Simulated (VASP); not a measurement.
# CrB4 (Immm) in VASP: a series of runs, part 2 of 2

VASP 6.6.1.

### 4 Density of states, r2SCAN+U, collinear spin, ferromagnetic start

Input file INCAR:

```
PREC = Accurate
ENCUT = 520
EDIFF = 1E-6
ISMEAR = -5
SIGMA = 0.05
LREAL = False
LASPH = True
NELM = 150
ALGO = Normal
ISIF = 2
LWAVE = False
LCHARG = False
ISPIN = 2
MAGMOM = 3 0 0 0 0
LORBIT = 11
LMAXMIX = 4
LDAU = True
LDAUTYPE = 2
LDAUL = 2 -1
LDAUU = 3 0
LDAUJ = 0 0
LDAUPRINT = 1
METAGGA = R2SCAN
LMIXTAU = True
NBANDS = 24
NEDOS = 1001
```

Input file KPOINTS:

```
regular mesh
0
Gamma
  8 8 8
```

Input file POSCAR:

```
CrB4
1.0
   -1.4358500000      2.3741000000      2.7428000000
    1.4358500000     -2.3741000000      2.7428000000
    1.4358500000      2.3741000000     -2.7428000000
Cr B
1 4
Direct
    0.0000000000      0.0000000000      0.0000000000
    0.5374000000      0.3441000000      0.1933000000
    0.4626000000      0.6559000000      0.8067000000
    0.8492000000      0.6559000000      0.1933000000
    0.1508000000      0.3441000000      0.8067000000
```

Potentials or basis: VASP PAW PBE potentials, release 64 (Cr_pv, B).

On the command line:

```
cat potpaw_PBE.64/Cr_pv/POTCAR potpaw_PBE.64/B/POTCAR > POTCAR
mpirun -np 1 vasp_std > vasp.out
```

OUTCAR:

```text
PREC = Accurate
   ENCUT = 520
   EDIFF = 1E-6
   ISMEAR = -5
   LREAL = False
   LASPH = True
   NELM = 150
   ISIF = 2
   ISPIN = 2
   LORBIT = 11
   METAGGA = R2SCAN

 ion  position               nearest neighbor table
   1  0.000  0.000  0.000-   2 2.10   4 2.10   5 2.10   3 2.10   2 2.22   3 2.22   3 2.22   4 2.22
                             4 2.22   5 2.22   2 2.22   5 2.22
   2  0.537  0.344  0.193-   4 1.71   5 1.84   3 1.85   3 1.85   1 2.10   1 2.22   1 2.22
   3  0.463  0.656  0.807-   5 1.71   4 1.84   2 1.85   2 1.85   1 2.10   1 2.22   1 2.22
   4  0.849  0.656  0.193-   2 1.71   3 1.84   5 1.85   5 1.85   1 2.10   1 2.22   1 2.22
[... 1579 lines left out ...]

 POSITION                                       TOTAL-FORCE (eV/Angst)
 -----------------------------------------------------------------------------------
      0.00000      0.00000      0.00000         0.000000      0.000000     -0.000000
     -0.00000      0.91783      1.88759        -0.000000      0.267579     -0.224066
      1.43585      1.45627      0.85521        -0.000000     -0.267579      0.224066
      0.00000      0.91783      3.59801        -0.000000      0.267579      0.224066
      1.43585      1.45627     -0.85521        -0.000000     -0.267579     -0.224066
 -----------------------------------------------------------------------------------
    total drift:                                0.000000     -0.000000      0.000000

  FREE ENERGIE OF THE ION-ELECTRON SYSTEM (eV)
  ---------------------------------------------------
  free  energy   TOTEN  =       -42.0724359737 eV

  energy  without entropy=      -42.0724359737  energy(sigma->0) =      -42.07243597

 total charge

# of ion       s       p       d       tot
------------------------------------------
    1        0.459   6.518   4.489  11.467
    2        0.705   1.254   0.000   1.960
    3        0.705   1.254   0.000   1.960
    4        0.705   1.254   0.000   1.960
    5        0.705   1.254   0.000   1.960
--------------------------------------------------
tot          3.281  11.536   4.489  19.306

 magnetization (x)

# of ion       s       p       d       tot
------------------------------------------
    1       -0.000  -0.000   0.000   0.000
    2        0.000   0.000   0.000   0.000
    3        0.000   0.000   0.000   0.000
    4        0.000   0.000   0.000   0.000
    5        0.000   0.000   0.000   0.000
--------------------------------------------------
tot         -0.000  -0.000   0.000   0.000
```

OSZICAR:

```text
N       E                     dE             d eps       ncg     rms          rms(c)
DAV:   1     0.164812652420E+03    0.16481E+03   -0.12054E+04  9128   0.104E+03
DAV:   2    -0.436158342080E+02   -0.20843E+03   -0.19770E+03 10112   0.311E+02
DAV:   3    -0.515211308040E+02   -0.79053E+01   -0.78115E+01 11568   0.634E+01
[... 17 lines left out ...]
DAV:  21    -0.420724146257E+02   -0.33114E-04   -0.19886E-04  9896   0.638E-02    0.142E+00
DAV:  22    -0.420724274709E+02   -0.12845E-04   -0.54456E-05 10608   0.323E-02    0.646E-01
DAV:  23    -0.420724338839E+02   -0.64130E-05   -0.13807E-05  9392   0.170E-02    0.187E-01
DAV:  24    -0.420724355517E+02   -0.16678E-05   -0.51978E-06  7256   0.994E-03    0.311E-02
DAV:  25    -0.420724359737E+02   -0.42203E-06   -0.27622E-06  4928   0.651E-03
   1 F= -.42072436E+02 E0= -.42072436E+02  d E =0.000000E+00  mag=     0.0001
```

Hardware: 1 thread of Intel Xeon 6975P-C (Granite Rapids), shared host.

What came out:

```yaml
Free_energy: -42.0724 eV
Pressure: -2.5 GPa
Largest_force: 0.349 eV/Å
Band_gap_on_the_k_mesh: none (metal or under the smearing width)
Net_moment: 0.00 μB per cell
Valence_electrons_inside_the_program's_atomic_spheres: Cr 11.47; B 1.96
```

Forces on the atoms (eV/Å):
```
Cr   0.000  0.000  0.000
B    0.000  0.268 -0.224
B    0.000 -0.268  0.224
B    0.000  0.268  0.224
B    0.000 -0.268 -0.224
```

States per cell in windows of 0.5 eV (zero at the Fermi level; states under -8 eV left out):
| from (eV) | up | down |
| --- | --- | --- |
| -8.0 | 0.20 | 0.20 |
| -7.5 | 0.24 | 0.24 |
| -7.0 | 0.30 | 0.30 |
| -6.5 | 0.27 | 0.27 |
| -6.0 | 0.37 | 0.37 |
| -5.5 | 0.40 | 0.40 |
| -5.0 | 0.45 | 0.45 |
| -4.5 | 0.60 | 0.60 |
| -4.0 | 0.67 | 0.67 |
| -3.5 | 0.62 | 0.62 |
| -3.0 | 0.51 | 0.51 |
| -2.5 | 0.41 | 0.41 |
| -2.0 | 0.30 | 0.30 |
| -1.5 | 0.54 | 0.54 |
| -1.0 | 0.41 | 0.41 |
| -0.5 | 0.20 | 0.20 |
| 0.0 | 0.06 | 0.06 |
| 0.5 | 0.16 | 0.16 |
| 1.0 | 0.27 | 0.27 |
| 1.5 | 0.51 | 0.51 |
| 2.0 | 0.46 | 0.47 |
| 2.5 | 0.68 | 0.68 |
| 3.0 | 0.78 | 0.78 |
| 3.5 | 2.29 | 2.33 |
| 4.0 | 0.35 | 0.35 |
| 4.5 | 0.05 | 0.05 |
| 5.0 | 0.02 | 0.02 |
| 5.5 | 0.21 | 0.21 |
| 6.0 | 0.23 | 0.23 |
| 6.5 | 0.37 | 0.37 |
| 7.0 | 0.39 | 0.39 |
| 7.5 | 0.41 | 0.41 |

Eigenvalues of the final occupation matrices:
```
    site  spin  trace               eigenvalues
site 1 d     1   2.27  0.32 0.42 0.42 0.53 0.58
site 1 d     2   2.27  0.32 0.42 0.42 0.53 0.58
```

Caveat: the starting moments collapsed, and a magnetic state may lie lower; the PAW data sets were made with another functional, which shifts forces and pressure a little; the U is typed as a test and isn't derived for this compound; tetrahedron occupations give inexact forces and stress in metals. The state reached can hang on the start; a lower one may exist.
